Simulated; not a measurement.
EuGa4:

```
CELL_PARAMETERS angstrom
-2.21000 2.21000 5.36000
2.21000 -2.21000 5.36000
2.21000 2.21000 -5.36000
ATOMIC_POSITIONS crystal
Eu 0.00000 0.00000 0.00000
Ga 0.62000 0.62000 0.00000
Ga 0.38000 0.38000 0.00000
Ga 0.25000 0.75000 0.50000
Ga 0.75000 0.25000 0.50000
```

Base run:

| Property | Result |
| --- | --- |
| Program | unnamed code |
| Functional | PBEsol |
| Potentials or basis | built-in PAW |
| Cutoff | 420 eV (not typed: the program's choice for these potentials) |
| k mesh | 9 × 9 × 9 |
| Occupations | fermi-dirac, width 0.05 eV |
| Spin | collinear spin, ferromagnetic start |
| Starting moments | [7.0, 0.0, 0.0, 0.0, 0.0] μB |

Its results: band gap on the k mesh none (metal or under the smearing width); pressure -3.5 GPa; net moment 6.87 μB per cell; site moments Eu +6.80; Ga -0.02 μB; largest force 0.370 eV/Å.

The run is repeated on the same cell with these changes: functional from PBEsol to r2SCAN; cutoff from 420 eV (not typed: the program's choice for these potentials) to 500 eV (not typed: the program's choice for these potentials). What comes out?

Band gap on the k mesh none (metal or under the smearing width); pressure -2.0 GPa; net moment 6.91 μB per cell; site moments Eu +6.87; Ga -0.02 μB; largest force 0.368 eV/Å.

Caveats: spin-orbit coupling is left out, which moves the levels of the heavy elements; without U or exact exchange the f levels are misplaced, which can close gaps and shift moments and volumes; the PAW data sets come from PBE, with cores solved anew for the run's functional, which leaves a small shift of forces and pressure; the magnetic or orbital state may not be the lowest (some runs).

Wall-clock times with 5 atoms in the input: PBEsol band structure, 58 s; r2SCAN band structure, 2.1 min. They ran on 2 threads of Arm Neoverse V2. Launch command: `dft run input.yaml --threads 2 --pin off --max-ram 5632MiB --backend cpu --events-out ev --progress --plain --runs-dir out`. Each time covers all that its run computed. The hosts were shared with other jobs. The program was a development build.
